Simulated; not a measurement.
InHg, one cell by several methods

```yaml
crystal:
  lattice:
    - [1.78600, 1.03115, 4.38933]
    - [-1.78600, 1.03115, 4.38933]
    - [0.00000, -2.06230, 4.38933]
  atoms:
    - { symbol: In, position: [0.50000, 0.50000, 0.50000] }
    - { symbol: Hg, position: [0.00000, 0.00000, 0.00000] }
```

Atom numbers follow the list: In1, Hg2.

The cell is COD entry 2106113, as deposited and not checked against the literature; nothing was relaxed.

All numbers are computed: DFT, PBE, PAW with the program's default frozen-core files, fully relativistic files with spin-orbit coupling; DFT, PBE, all-electron LAPW, Dirac equation with spin-orbit coupling.

For PAW: a Γ-centred 11×11×11 k mesh, Fermi–Dirac smearing of 0.05 eV, cutoff 420 eV, no spin polarisation. LAPW targets a basis error of 1 meV/atom. The runs share mesh, smearing and spin set-up. Plane-wave (PAW) pressures include the program's estimate of the Pulay term.

Stress and pressure are positive in compression.

Levels count from the Fermi level.

| quantity | PAW | LAPW |
| --- | --- | --- |
| pressure (GPa) | 3.71 | 3.71 |
| stress xx (GPa) | 3.76 | 3.76 |
| stress zz (GPa) | 3.61 | 3.61 |
| highest filled level at L (eV) | -4.223 | -4.223 |
| lowest empty level at L (eV) | 1.838 | 1.837 |
| highest filled level at H2 (eV) | -1.101 | -1.101 |
| lowest empty level at H2 (eV) | 3.844 | 3.844 |
| highest filled level at F (eV) | -0.507 | -0.506 |
| lowest empty level at F (eV) | 2.692 | 2.691 |

Of two timed runs behind this (inputs of 2 atoms), the shorter needed 55 s of wall time and the longer 7.8 min, on one thread (processor not recorded). The program was a development build.
